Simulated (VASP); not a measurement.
# EuS (Fm-3m) in VASP: further runs

The runs below take EuS through relaxation of cell and atoms, single point, with HSE03, PBE.

All numbers are computed with VASP 6.6.1; they aren't measurements. Logs are shortened: lines on timing, memory, paths and dates and some standing lists are left out, and cuts for length are marked.

**What was measured.**

“Crystal-field mediated electronic transitions of EuS up to 35 GPa”, 2022, pmc:8786971 reports, for a powder of EuS at 300 K: band gap 1.72 eV (optical).

How close the calculation comes is told below.

### 1 Starting point

Symmetry: Fm-3m, No. 225, cubic system. Conventional cell: a = 5.957 Å, b = 5.957 Å, c = 5.957 Å, α = 90.00°, β = 90.00°, γ = 90.00°. Around Eu (site symmetry m-3m) lie 6 S at 2.98 Å. S (site symmetry m-3m) is surrounded by 6 Eu at 2.98 Å.

### 2 Relaxation of cell and atoms, HSE03, collinear spin, ferromagnetic start

File POSCAR:

```
EuS
1.0
    0.0000000000      2.9785000000      2.9785000000
    2.9785000000      0.0000000000      2.9785000000
    2.9785000000      2.9785000000      0.0000000000
Eu S
1 1
Direct
    0.0000000000      0.0000000000      0.0000000000
    0.5000000000      0.5000000000      0.5000000000
```

File INCAR.step1:

```
PREC = Accurate
ENCUT = 600
EDIFF = 1E-5
ISMEAR = -1
SIGMA = 0.05
LREAL = F
LASPH = T
NELM = 120
ALGO = Normal
LWAVE = T
LCHARG = F
ISPIN = 2
MAGMOM = 7 0
LORBIT = 11
LMAXMIX = 6
GGA = PE
```

File INCAR.step2:

```
PREC = Accurate
ENCUT = 600
EDIFF = 1E-6
ISMEAR = -1
SIGMA = 0.05
LREAL = F
LASPH = T
NELM = 120
ALGO = Normal
ISIF = 3
LWAVE = F
LCHARG = F
ISPIN = 2
MAGMOM = 7 0
LORBIT = 11
LMAXMIX = 6
GGA = PE
LHFCALC = T
HFSCREEN = 0.3
PRECFOCK = Fast
IBRION = 2
NSW = 40
EDIFFG = -0.005
ISTART = 1
```

File KPOINTS:

```
regular mesh
0
Gamma
  4 4 4
```

Potentials or basis: VASP PAW PBE potentials, release 64 (Eu, S).

Run with:

```bash
$ cat potpaw_PBE.64/Eu/POTCAR potpaw_PBE.64/S/POTCAR > POTCAR
$ cp INCAR.step1 INCAR
$ mpirun -np 1 vasp_std > vasp.out
$ cp INCAR.step2 INCAR
$ mpirun -np 1 vasp_std > vasp.out
```

OUTCAR:

```text
PREC = Accurate
   ENCUT = 600
   EDIFF = 1E-6
   ISMEAR = -1
   LREAL = F
   LASPH = T
   NELM = 120
   ISIF = 3
   ISPIN = 2
   LORBIT = 11
   GGA = PE
   LHFCALC = T
   HFSCREEN = 0.3
   PRECFOCK = Fast
   IBRION = 2
   NSW = 40
   EDIFFG = -0.005
   ISTART = 1

 ion  position               nearest neighbor table
   1  0.000  0.000  0.000-   2 2.98   2 2.98   2 2.98   2 2.98   2 2.98   2 2.98
   2  0.500  0.500  0.500-   1 2.98   1 2.98   1 2.98   1 2.98   1 2.98   1 2.98

  LATTYP: Found a face centered cubic cell.
 ALAT       =     5.9570000000

  Lattice vectors:

 A1 = (   0.0000000000,   2.9785000000,   2.9785000000)
 A2 = (   2.9785000000,   0.0000000000,   2.9785000000)
 A3 = (   2.9785000000,   2.9785000000,   0.0000000000)

Analysis of symmetry for initial positions (statically):
=====================================================================
 Subroutine PRICEL returns:
 Original cell was already a primitive cell.

 Routine SETGRP: Setting up the symmetry group for a
 face centered cubic supercell.

 Subroutine GETGRP returns: Found 48 space group operations
 (whereof 48 operations were pure point group operations)
 out of a pool of 48 trial point group operations.

The static configuration has the point symmetry O_h .

Analysis of symmetry for dynamics (positions and initial velocities):
=====================================================================
 Subroutine PRICEL returns:
 Original cell was already a primitive cell.

 Routine SETGRP: Setting up the symmetry group for a
 face centered cubic supercell.

 Subroutine GETGRP returns: Found 48 space group operations
 (whereof 48 operations were pure point group operations)
 out of a pool of 48 trial point group operations.

The dynamic configuration has the point symmetry O_h .

Analysis of structural, dynamic, and magnetic symmetry:
=====================================================================
 Subroutine PRICEL returns:
 Original cell was already a primitive cell.

 Routine SETGRP: Setting up the symmetry group for a
 face centered cubic supercell.

 Subroutine GETGRP returns: Found 48 space group operations
 (whereof 48 operations were pure point group operations)
 out of a pool of 48 trial point group operations.

The overall configuration has the point symmetry O_h .

 Subroutine INISYM returns: Found 48 space group operations
 (whereof 48 operations are pure point group operations),
 and found     1 'primitive' translations

----------------------------------------------------------------------------------------

                                     Primitive cell

  volume of cell :      52.8473

  direct lattice vectors                    reciprocal lattice vectors
     0.000000000  2.978500000  2.978500000    -0.167869733  0.167869733  0.167869733
     2.978500000  0.000000000  2.978500000     0.167869733 -0.167869733  0.167869733
     2.978500000  2.978500000  0.000000000     0.167869733  0.167869733 -0.167869733

  length of vectors
     4.212235096  4.212235096  4.212235096     0.290758907  0.290758907  0.290758907

  position of ions in fractional coordinates (direct lattice)
     0.000000000  0.000000000  0.000000000
     0.500000000  0.500000000  0.500000000

  ion indices of the primitive-cell ions
   primitive index   ion index
                 1           1
                 2           2

----------------------------------------------------------------------------------------

 KPOINTS: regular mesh

Automatic generation of k-mesh.
 Grid dimensions read from file:
 generate k-points for:    4    4    4

 Generating k-lattice:

  Cartesian coordinates                     Fractional coordinates (reciprocal lattice)
    -0.041967433  0.041967433  0.041967433     0.250000000  0.000000000  0.000000000
     0.041967433 -0.041967433  0.041967433     0.000000000  0.250000000  0.000000000
     0.041967433  0.041967433 -0.041967433     0.000000000  0.000000000  0.250000000

  Length of vectors
     0.072689727  0.072689727  0.072689727

  Shift w.r.t. Gamma in fractional coordinates (k-lattice)
     0.000000000  0.000000000  0.000000000

 Subroutine IBZKPT returns following result:
 ===========================================

 Found      8 irreducible k-points:

 Following reciprocal coordinates:
            Coordinates               Weight
  0.000000  0.000000  0.000000      1.000000
  0.250000  0.000000  0.000000      8.000000
  0.500000  0.000000  0.000000      4.000000
  0.250000  0.250000  0.000000      6.000000
  0.500000  0.250000  0.000000     24.000000
 -0.250000  0.250000  0.000000     12.000000
  0.500000  0.500000  0.000000      3.000000
 -0.250000  0.500000  0.250000      6.000000
   k-points           NKPTS =      8   k-points in BZ     NKDIM =     64   number of bands    NBANDS=     19
   number of dos      NEDOS =    301   number of ions     NIONS =      2
   total plane-waves  NPLWV =  46656
   dimension x,y,z NGX =    36 NGY =   36 NGZ =   36
   dimension x,y,z NGXF=    72 NGYF=   72 NGZF=   72
   ions per type =               1   1
   NGX,Y,Z   is equivalent  to a cutoff of  14.21, 14.21, 14.21 a.u.
   NGXF,Y,Z  is equivalent  to a cutoff of  28.42, 28.42, 28.42 a.u.
 SYSTEM =  unknown system
   PREC   = accura    normal or accurate (medium, high low for compatibility)
   ISTART =      1    job   : 0-new  1-cont  2-samecut
   ICHARG =      0    charge: 1-file 2-atom 10-const
   ISPIN  =      2    spin polarized calculation?
   LNONCOLLINEAR =      F non collinear calculations
   LSORBIT =      F    spin-orbit coupling
   LASPH  =      T    aspherical Exc in radial PAW
   ENCUT  =  600.0 eV  44.10 Ry    6.64 a.u.   8.41  8.41  8.41*2*pi/ulx,y,z
   NELM   =    120;   NELMIN=  2; NELMDL=  0     # of ELM steps
   EDIFF  = 0.1E-05   stopping-criterion for ELM
   LREAL  =      F    real-space projection
   EDIFFG = -.5E-02   stopping-criterion for IOM
   NSW    =     40    number of steps for IOM
   IBRION =      2    ionic relax: 0-MD 1-quasi-New 2-CG
   NFREE  =      1    steps in history (QN), initial steepest desc. (CG)
   ISIF   =      3    stress and relaxation
   ISYM   =      3    0-nonsym 1-usesym 2-fastsym
   POTIM  = 0.5000    time-step for ionic-motion
   TEBEG  =    0.0;   TEEND  =   0.0 temperature during run
   PSTRESS=    0.0 pullay stress
   NELECT =      23.0000    total number of electrons
   NUPDOWN=      -1.0000    fix difference up-down
   EMIN   =  10.00;   EMAX   =-10.00  energy-range for DOS
   EFERMI =   0.00;   METHOD = LEGACY
   ISMEAR =    -1;   SIGMA  =   0.05  broadening in eV -4-tet -1-fermi 0-gaus
   EFERMI_NEDOS =   21; number of points for ismear=-14 and -15
   IALGO  =     38    algorithm
   IMIX   =      1    mixing-type and parameters
     AMIX     =   0.40;   BMIX     =  1.00
     AMIX_MAG =   1.60;   BMIX_MAG =  1.00
  volume/ion in A,a.u.               =      26.42       178.32
  Fermi-wavevector in a.u.,A,eV,Ry     =   1.240633  2.344456 20.941667  1.539169
  Thomas-Fermi vector in A             =   2.375065
   LORBIT       =     11    0 simple, 1 ext, 2 COOP (PROOUT), +10 PAW based schemes
   GGA     = PE    functional components
   LHFCALC =     T    Hartree Fock is set to
   PRECFOCK=fast      Normal, Fast or Accurate (Low or Medium for compatibility)
   ENCUT4O =  -1.0   cutoff for four orbital integrals eV
   NKREDX  =     1    reduce k-point grid by
   NKREDY  =     1    reduce k-point grid by
   NKREDZ  =     1    reduce k-point grid by
   AEXX    =    0.2500 exact exchange contribution
   HFSCREEN=    0.3000 screening length (either q_TF or 0.3 A-1)
   HFSCREENC=   0.3000 screening length for correlation (either q_TF or 0.3 A-1)
   ENCUTFOCK=  -1.0 apply spherical cutoff to Coloumb kernel
   IVDW    =     0    specifies the selected vdW correction
   LEPSILON=     F    determine dielectric tensor
   LRPA    =     F    only Hartree local field effects (RPA)
 conjugate gradient relaxation of ions
 spin polarized calculation
  energy-cutoff  :      600.00
  volume of cell :       52.85
 maximum number of plane-waves:      1807
 NGX is ok and might be reduce to    36
  NGX = 18; NGY = 18; NGZ = 18

--------------------------------------- Ionic step        1  -------------------------------------------

 number of electron      22.9999997 magnetization       7.0003236

 Free energy of the ion-electron system (eV)
  ---------------------------------------------------
  ext. energy  EPLUGINS =         0.00000000
  ---------------------------------------------------
  free energy    TOTEN  =       -31.06490992 eV

  energy without entropy =      -31.06390093  energy(sigma->0) =      -31.06440543

------------------------ aborting loop because EDIFF is reached ----------------------------------------

  FORCE on cell =-STRESS in cart. coord.  units (eV):
  Direction    XX          YY          ZZ          XY          YZ          ZX
  --------------------------------------------------------------------------------------
  -------------------------------------------------------------------------------------
  Total        0.0454954      0.0454954      0.0454954      0.0000000      0.0000000     -0.0000000
  in kB        1.3792904      1.3792904      1.3792904      0.0000000      0.0000000     -0.0000000
  external PRESSURE =       1.3792904 kB  Pullay stress =       0.0000000 kB
[... 129 lines left out ...]
  energy  without entropy=      -31.0642411292  energy(sigma->0) =      -31.06466946

--------------------------------------- Ionic step        5  -------------------------------------------

 number of electron      22.9999997 magnetization       6.9999997

 Free energy of the ion-electron system (eV)
  ---------------------------------------------------
  ext. energy  EPLUGINS =         0.00000000
  ---------------------------------------------------
  free energy    TOTEN  =       -31.06510411 eV

  energy without entropy =      -31.06427396  energy(sigma->0) =      -31.06468904

 E-fermi :   3.5843     XC(G=0):  -8.0610

 val. band max:        3.4194541565   @ k =   0.0000   0.0000   0.0000
 cond. band min:       3.7439388303   @ k =   0.5000   0.5000   0.0000
 fundamental gap:      0.3244846738
 Fermi energy:         3.5843065000

 spin component 1

 k-point     1 :       0.0000    0.0000    0.0000
  band No.  band energies     occupation
      1     -39.2236      1.00000
      2     -16.9128      1.00000
      3     -16.9128      1.00000
      4     -16.9128      1.00000
      5     -10.7593      1.00000
      6       0.8469      1.00000
[... 11 lines left out ...]
     18       5.8209      0.00000
     19       5.8209      0.00000
[... 136 lines left out ...]
      2     -17.1050      1.00000
      3     -17.1050      1.00000
      4     -17.0589      1.00000
      5     -10.1258      1.00000
      6      -0.4244      1.00000
[... 11 lines left out ...]
     18       8.4382      0.00000
     19       8.9345      0.00000
 Fermi energy:         3.5843065000

 spin component 2

 k-point     1 :       0.0000    0.0000    0.0000
  band No.  band energies     occupation
      1     -35.8575      1.00000
      2     -14.4061      1.00000
      3     -14.4061      1.00000
      4     -14.4061      1.00000
      5     -10.7877      1.00000
      6       1.1210      1.00000
[... 11 lines left out ...]
     18      13.3809      0.00000
     19      13.5299      0.00000
[... 181 lines left out ...]
  FREE ENERGIE OF THE ION-ELECTRON SYSTEM (eV)
  ---------------------------------------------------
  free  energy   TOTEN  =       -31.0651041121 eV

  energy  without entropy=      -31.0642739642  energy(sigma->0) =      -31.06468904

 reached required accuracy - stopping structural energy minimisation

 total charge

# of ion       s       p       d       f       tot
--------------------------------------------------
    1        2.032   5.817   0.222   6.815  14.886
    2        1.310   2.468   0.000   0.000   3.779
--------------------------------------------------
tot          3.342   8.286   0.222   6.815  18.664

 magnetization (x)

# of ion       s       p       d       f       tot
--------------------------------------------------
    1       -0.014  -0.108   0.041   6.792   6.711
    2       -0.006  -0.052   0.000   0.000  -0.059
--------------------------------------------------
tot         -0.020  -0.160   0.041   6.792   6.653
```

It took 37 min on 1 thread of Intel Xeon Platinum 8559C (Emerald Rapids), shared host; peak memory 0.35 GiB.

Results:

```
Free energy                                           : -31.0651 eV
Relaxed volume                                        : 26.55 Å³/atom
Relaxed cell                                          : a = 4.219 Å, b = 4.219 Å, c = 4.219 Å, α = 60.00°, β = 60.00°, γ = 60.00°
Space group after relaxing (to 0.05 Å)                : Fm-3m (No. 225)
Energy gained by relaxing                             : 0.1 meV/atom
Ionic steps                                           : 5
Pressure after relaxing                               : 0.0 GPa
Band gap on the k mesh                                : 0.32 eV, indirect (least direct gap 0.55 eV)
Net moment                                            : 7.00 μB per cell
Site moments                                          : Eu +6.71; S -0.06 μB
Valence electrons inside the program's atomic spheres : Eu 14.89; S 3.78
```

The path:
| step | energy change (eV) | largest force (eV/Å) | pressure (GPa) | volume (Å³) |
| --- | --- | --- | --- | --- |
| 1 | 0.0000 | 0.0000 | 0.14 | 52.85 |
| 2 | -0.0002 | 0.0000 | 0.04 | 53.02 |
| 3 | -0.0002 | 0.0000 | 0.08 | 53.03 |
| 4 | -0.0002 | 0.0000 | 0.08 | 53.06 |
| 5 | -0.0002 | 0.0000 | 0.00 | 53.11 |

Final structure:
```
CELL_PARAMETERS angstrom
0.00000 2.98338 2.98338
2.98338 0.00000 2.98338
2.98338 2.98338 0.00000
ATOMIC_POSITIONS crystal
Eu 0.00000 0.00000 0.00000
S 0.50000 0.50000 0.50000
```

Levels at points of the mesh, in eV from the valence-band top:
Spin up:
| k point | band 13 | band 14 | band 15 | band 16 | band 17 | band 18 |
| --- | --- | --- | --- | --- | --- | --- |
| (0.00, 0.00, 0.00) | 0.00 | 0.00 | 0.00 | 2.10 | 2.40 | 2.40 |
| (0.50, 0.00, 0.00) | -0.50 | -0.47 | -0.47 | 4.14 | 4.72 | 5.26 |
| (0.50, 0.50, 0.00) | -0.48 | -0.23 | -0.23 | 0.32 | 4.55 | 4.64 |
Spin down:
| k point | band 6 | band 7 | band 8 | band 9 | band 10 | band 11 |
| --- | --- | --- | --- | --- | --- | --- |
| (0.00, 0.00, 0.00) | -2.30 | -2.30 | -2.30 | 2.53 | 3.11 | 3.11 |
| (0.50, 0.00, 0.00) | -4.98 | -3.49 | -3.49 | 4.20 | 5.45 | 6.30 |
| (0.50, 0.50, 0.00) | -3.53 | -2.68 | -2.68 | 0.92 | 5.20 | 5.48 |

Caveat: the k mesh is coarse (spacing up to 0.46 Å⁻¹), so the values aren't converged, least of all with exact exchange; the PAW data sets were made with another functional, which shifts forces and pressure a little; spin-orbit coupling is left out, which moves the levels of the heavy elements; a cell with one magnetic atom can't hold antiferromagnetic order, which such compounds often take.

### 3 Single point, PBE, collinear spin, ferromagnetic start

File INCAR:

```
SYSTEM = EuS
  ALGO = Normal
  EDIFF = 1E-7
  ENCUT = 520
  GGA = PE
  ISIF = 2
  ISMEAR = 0
  ISPIN = 2
  LASPH = .TRUE.
  LCHARG = .FALSE.
  LMAXMIX = 6
  LORBIT = 11
  LREAL = .FALSE.
  LWAVE = .FALSE.
  MAGMOM = 7 0
  NELM = 120
  PREC = Accurate
  SIGMA = 0.012
```

File KPOINTS:

```
k-points
0
G
  8 8 8
  0 0 0
```

POSCAR is that of step 2.

Potentials or basis: VASP PAW PBE potentials, release 64 (Eu, S).

Run with:

```bash
$ cat potpaw_PBE.64/Eu/POTCAR potpaw_PBE.64/S/POTCAR > POTCAR
$ mpirun -np 1 vasp_std > vasp.out
```

OUTCAR:

```text
SYSTEM = EuS
   EDIFF = 1E-7
   ENCUT = 520
   GGA = PE
   ISIF = 2
   ISMEAR = 0
   ISPIN = 2
   LASPH = .TRUE.
   LORBIT = 11
   LREAL = .FALSE.
   NELM = 120
   PREC = Accurate

 ion  position               nearest neighbor table
   1  0.000  0.000  0.000-   2 2.98   2 2.98   2 2.98   2 2.98   2 2.98   2 2.98
   2  0.500  0.500  0.500-   1 2.98   1 2.98   1 2.98   1 2.98   1 2.98   1 2.98

  LATTYP: Found a face centered cubic cell.
 ALAT       =     5.9570000000

  Lattice vectors:

 A1 = (   0.0000000000,   2.9785000000,   2.9785000000)
 A2 = (   2.9785000000,   0.0000000000,   2.9785000000)
 A3 = (   2.9785000000,   2.9785000000,   0.0000000000)

Analysis of symmetry for initial positions (statically):
=====================================================================
 Subroutine PRICEL returns:
 Original cell was already a primitive cell.

 Routine SETGRP: Setting up the symmetry group for a
 face centered cubic supercell.

[... 729 lines left out ...]
      6       1.6702      1.00000
[... 517 lines left out ...]
     18       9.5384      0.00000
     19       9.8022      0.00000

 [... further k-points ...]

------------------------ aborting loop because EDIFF is reached ----------------------------------------

  FORCE on cell =-STRESS in cart. coord.  units (eV):
  Direction    XX          YY          ZZ          XY          YZ          ZX
  --------------------------------------------------------------------------------------
  -------------------------------------------------------------------------------------
  Total       -0.9140937     -0.9140937     -0.9140937     -0.0000000     -0.0000000      0.0000000
  in kB      -27.7126791    -27.7126791    -27.7126791     -0.0000000     -0.0000000      0.0000000
  external PRESSURE =     -27.7126791 kB  Pullay stress =       0.0000000 kB

 VOLUME and BASIS-vectors are now :
 -----------------------------------------------------------------------------
  energy-cutoff  :      520.00
  volume of cell :       52.85
      direct lattice vectors                 reciprocal lattice vectors
     0.000000000  2.978500000  2.978500000    -0.167869733  0.167869733  0.167869733
     2.978500000  0.000000000  2.978500000     0.167869733 -0.167869733  0.167869733
     2.978500000  2.978500000  0.000000000     0.167869733  0.167869733 -0.167869733

 POSITION                                       TOTAL-FORCE (eV/Angst)
 -----------------------------------------------------------------------------------
      0.00000      0.00000      0.00000        -0.000000      0.000000      0.000000
      2.97850      2.97850      2.97850         0.000000     -0.000000     -0.000000
 -----------------------------------------------------------------------------------
    total drift:                                0.000000     -0.000000     -0.000000

  FREE ENERGIE OF THE ION-ELECTRON SYSTEM (eV)
  ---------------------------------------------------
  free  energy   TOTEN  =       -19.8973409995 eV

  energy  without entropy=      -19.8972776697  energy(sigma->0) =      -19.89730933

 total charge

# of ion       s       p       d       f       tot
--------------------------------------------------
    1        2.027   5.757   0.304   6.658  14.747
    2        1.316   2.430   0.000   0.000   3.746
--------------------------------------------------
tot          3.343   8.188   0.304   6.658  18.493

 magnetization (x)

# of ion       s       p       d       f       tot
--------------------------------------------------
    1       -0.015  -0.114   0.093   6.628   6.592
    2       -0.007  -0.066   0.000   0.000  -0.073
--------------------------------------------------
tot         -0.022  -0.180   0.093   6.628   6.519
```

It took 77 s on 1 thread of Intel Xeon Platinum 8375C at 2.90GHz (Ice Lake), shared host; peak memory 0.23 GiB.

Results:

* Free energy: -19.8973 eV
* Pressure: -2.8 GPa
* Band gap on the k mesh: none (metal or under the smearing width)
* Net moment: 6.99 μB per cell
* Site moments: Eu +6.59; S -0.07 μB
* Valence electrons inside the program's atomic spheres: Eu 14.75; S 3.75

Caveat: spin-orbit coupling is left out, which moves the levels of the heavy elements; a cell with one magnetic atom can't hold antiferromagnetic order, which such compounds often take; without U or exact exchange the f levels are misplaced, which can close gaps and shift moments and volumes.

(Part 1 of 2 ends here.)
